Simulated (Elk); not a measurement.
The system is KBr.

```xyz
2
Lattice="0.0000 3.3000 3.3000 3.3000 0.0000 3.3000 3.3000 3.3000 0.0000" Properties=species:S:1:pos:R:3 pbc="T T T"
Br    3.3000    3.3000    3.3000
K     0.0000    0.0000    0.0000
```

Base run:

| Quantity | Value |
| --- | --- |
| Program | Elk 11.2.3 (patched build) |
| Functional | PBE |
| Potentials or basis | APW+lo |
| rgkmax | 8 |
| k mesh | 7 × 7 × 7 |
| Occupations | fermi-dirac, width 0.05 eV |
| Spin | no spin polarisation |

Its results: band gap on the k mesh 4.46 eV, direct.

Question: After a change of settings the same cell gave: band gap on the k mesh 4.04 eV, direct. Which change was it?
A. functional from PBE to TB-mBJ
B. functional from PBE to PBEsol
C. functional from PBE to LDA
D. functional from PBE to TB-mBJ; muffin-tin radii from Br 2.4, K 2.4 bohr to K 2.4, Br 2.4 bohr

Answer: C.

Not every run made on this cell is shown here.

Time and hardware: 5 timed runs behind this (inputs of 2 atoms) needed 13 to 68 s of wall time each (median 15 s), on 2 to 4 threads of AMD EPYC 9R45 (Zen 5) or Arm Neoverse V1. The hosts were shared with other jobs, which can slow a run.
